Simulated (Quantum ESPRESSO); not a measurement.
## GaAs in Quantum ESPRESSO: convergence with k mesh

GaAs:

```
As Ga
1.0
     2.67506    0.00000    0.00000
     0.00000    5.26948    0.00000
     0.00000    0.00000    2.82210
As Ga
1 1
Direct
  0.00000 0.00000 0.00061
  0.00000 0.50000 0.64939
```

Measurements of this composition are mostly on another form, of space group No. 216.

```yaml
Program: Quantum ESPRESSO 7.5
Task: single point
Functional: PBE
Potentials_or_basis: PseudoDojo 0.4.1 SR PBE standard
Cutoff: 1143 eV
Density_cutoff: 4572 eV
k_mesh: 2 × 1 × 1
Occupations: fermi-dirac, width 0.1 eV
Spin: no spin polarisation
```

These are the settings of the first run; the series varies k mesh, with any setting tied to it.

Hardware: 1 thread of Arm Neoverse V2 (shared host).

Task: The values tried are 2 × 1 × 1, 3 × 2 × 3, 4 × 2 × 4, 6 × 3 × 5, 8 × 4 × 7, 9 × 4 × 8, 10 × 5 × 9, 12 × 6 × 11, 14 × 7 × 13, loosest first. From which on does the pressure stay within 0.1 GPa of the tightest run that finished?

Result: From 9 × 4 × 8 on.

| k mesh | energy less the tightest run, at zero smearing (meV/atom) | pressure (GPa) | largest force (eV/Å) | SCF cycles | CPU time (s) | peak memory (GiB) |
| --- | --- | --- | --- | --- | --- | --- |
| 2 × 1 × 1 | -2656.58 | -23.99 | 0.002 | 10 | 2.1 | 0.05 |
| 3 × 2 × 3 | -11.68 | -1.16 | 0.188 | 10 | 6.4 | 0.06 |
| 4 × 2 × 4 | 125.10 | -0.10 | 0.136 | 8 | 12 | 0.07 |
| 6 × 3 × 5 | 3.46 | 0.12 | 0.011 | 9 | 17 | 0.08 |
| 8 × 4 × 7 | 12.72 | -0.08 | 0.024 | 9 | 43 | 0.12 |
| 9 × 4 × 8 | 17.91 | -0.01 | 0.034 | 9 | 54 | 0.13 |
| 10 × 5 × 9 | -6.51 | -0.03 | 0.056 | 8 | 58 | 0.15 |
| 12 × 6 × 11 | 2.13 | 0.06 | 0.054 | 9 | 120 | 0.24 |
| 14 × 7 × 13 | 0.00 | 0.03 | 0.043 | 9 | 150 | 0.3 |

Not settled before the last step: the energy (to 1 meV/atom), the largest force (to 0.005 eV/Å). Meshes of other sizes hit other points, so gaps and Fermi surfaces needn't settle smoothly. The tightest run that finished is the yardstick and may itself not be fully converged.
